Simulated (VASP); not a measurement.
The system is ZrSiO4 (Zircon).

```
Zr Si O
1.0
    -3.30350    3.30350    2.99100
     3.30350   -3.30350    2.99100
     3.30350    3.30350   -2.99100
Zr Si O
2 2 8
Direct
  0.00000 0.00000 0.00000
  0.75000 0.25000 0.50000
  0.50000 0.50000 0.00000
  0.25000 0.75000 0.50000
  0.67970 0.49580 0.81610
  0.24580 0.92970 0.31610
  0.67970 0.86360 0.18390
  0.61360 0.92970 0.68390
  0.07030 0.38640 0.31610
  0.50420 0.32030 0.18390
  0.07030 0.75420 0.68390
  0.13640 0.32030 0.81610
```

* Program: VASP 6.6.1
* Task: relaxation of cell and atoms
* Functional: LDA
* Potentials or basis: VASP PAW LDA potentials, release 64 (Zr_sv, Si, O)
* Cutoff: 600 eV
* k mesh: 5 × 5 × 5
* Occupations: fermi-dirac, width 0.05 eV
* Spin: no spin polarisation

At the start: pressure -4.1 GPa; volume 10.88 Å³/atom.

Problem. How do energy, volume and symmetry change on relaxing?

Solution. Over 6 steps the energy falls by 3.7 meV/atom and the volume is 10.66 Å³/atom (-2.0 %); space group I4_1/amd (No. 141, to 0.05 Å).

Step by step:
```csv
step,energy change (eV),largest force (eV/Å),pressure (GPa),volume (Å³)
1,0.0000,0.3080,-4.14,130.56
2,0.0020,0.1592,5.21,125.32
3,-0.0442,0.0927,0.29,127.93
4,-0.0442,0.0891,0.38,127.87
5,-0.0428,0.1693,-0.48,128.12
6,-0.0449,0.0108,0.05,127.96
```

Final structure:
```
Zr Si O
1.0
    -3.28176    3.28176    2.97038
     3.28176   -3.28176    2.97038
     3.28176    3.28176   -2.97038
Zr Si O
2 2 8
Direct
  0.00000 0.00000 0.00000
  0.75000 0.25000 0.50000
  0.50000 0.50000 0.00000
  0.25000 0.75000 0.50000
  0.68082 0.49600 0.81517
  0.24600 0.93082 0.31517
  0.68082 0.86565 0.18483
  0.61565 0.93082 0.68483
  0.06918 0.38435 0.31517
  0.50400 0.31918 0.18483
  0.06918 0.75400 0.68483
  0.13435 0.31918 0.81517
```

The LDA cell relaxation behind this (12 atoms in its input) took 11 min (wall time) on one MPI rank of Intel Xeon Platinum 8488C (Sapphire Rapids). The command was `mpirun -np 1 vasp_std > vasp.out`. The host was shared with other jobs.
